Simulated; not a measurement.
# Exchange couplings of EuZn (Pm-3m)

The source of the geometry is a structure as deposited in COD, repeated to hold the magnetic orders; atoms and cell stay fixed.

Functional, mesh and filling: PBE, 6×8×6 k mesh, Fermi–Dirac smearing of 0.05 eV. PAW means the program on its default frozen-core files. Site moments are integrated in spheres about the atoms.

The input and its command:

```yaml
crystal:
  lattice:
    - [0.0, 3.808, 3.808]
    - [3.808, 0.0, 0.0]
    - [0.0, 3.808, -3.808]
  atoms:
    - { symbol: Eu, position: [0.0, 0.0, 0.0], spin: 6.8 }
    - { symbol: Eu, position: [0.5, 0.0, 0.5], spin: -6.8 }
    - { symbol: Zn, position: [0.5, 0.5, 0.0] }
    - { symbol: Zn, position: [0.0, 0.5, 0.5] }
magnetization:
  spin_polarized: true
kpoints:
  mp_grid: { grid: [6, 8, 6] }
scf:
  occupations: { method: fermi_dirac, width: 0.05 }
  lower_state_search: "off"
hamiltonian:
  xc: pbe
  pseudopotentials: { kind: paw }
output:
  eigenvalues: false
  eigenstates:
    nscf_kmesh: { grid: [6, 8, 6] }
    top_band: c71
    exchange_couplings: { magnetic: [{ species: Eu }] }
  write_density: true
  write_potential: true
  elf: true
  volumetric_format: npy
```

Command: `dft run input.yaml --threads 2 --pin off --max-ram 6144MiB --backend cpu --events-out ev --progress --plain --runs-dir out`

Site moments (μB): Eu1 6.84, Eu2 -6.84, Zn3 0.00, Zn4 0.00. Cell moment 0.00 μB.

Couplings come from the force theorem (directions of the magnetic atoms constrained, all else relaxed) on a 6×8×6 mesh, with E = −Σ J e_i·e_j over ordered pairs of unit vectors, so positive J favours parallel moments.

| pair | count | J PAW (meV) |
| --- | --- | --- |
| Eu1–Eu at 3.81 Å, set 1 | 2 | -1.42 |
| Eu1–Eu at 3.81 Å, set 2 | 4 | -1.43 |
| Eu1–Eu at 5.39 Å, set 1 | 4 | -1.00 |
| Eu1–Eu at 5.39 Å, set 2 | 8 | -0.64 |
| Eu1–Eu at 6.60 Å | 8 | +1.37 |
| Eu1–Eu at 7.62 Å, set 1 | 4 | +0.58 |
| Eu1–Eu at 7.62 Å, set 2 | 2 | +0.73 |
| Eu1–Eu at 8.51 Å, set 1 | 8 | +0.04 |
| Eu1–Eu at 8.51 Å, set 2 | 8 | +0.12 |
| Eu1–Eu at 8.51 Å, set 3 | 8 | +0.06 |
| Eu1–Eu at 9.33 Å, set 1 | 8 | -0.24 |
| Eu1–Eu at 9.33 Å, set 2 | 16 | -0.26 |
| Eu1–Eu at 10.77 Å, set 1 | 4 | 0.00 |
| Eu1–Eu at 10.77 Å, set 2 | 8 | -0.05 |
| Eu1–Eu at 11.42 Å, set 1 | 8 | +0.03 |
| Eu1–Eu at 11.42 Å, set 2 | 2 | -0.30 |
| Eu1–Eu at 11.42 Å, set 3 | 16 | +0.04 |
| Eu1–Eu at 11.42 Å, set 4 | 4 | -0.26 |

Pairs at one distance with different couplings are listed as sets.

The program reports that this state isn't the lowest of its own couplings. The gain of the softest rotation is smaller than what its band sum leaves out of a whole turn, though, so more bands could change its sign.

The couplings come from one mesh, and their convergence in k wasn't tested.

Without U a semilocal functional puts the f levels too near the Fermi level, which can change moments and the order of magnetic states; site and cell moments are spin moments. The runs typed with the search for lower states off end where their start leads. Spin–orbit coupling is left out although heavy atoms are present. With open f shells a run can end in a state that isn't the lowest. These are results for the start and cell typed. The real compound can order otherwise, in a larger cell, or not at all, since semilocal functionals without spin fluctuations often overstate magnetism; near a collapse of the moment, mesh and smearing move it by tens of per cent.

Timing: the run behind this (4 atoms in its input) took 9.3 min of wall time on 2 threads of Arm Neoverse N1, with a peak memory of 2 GiB. The host was shared, so the time is rough. The program was a development build.
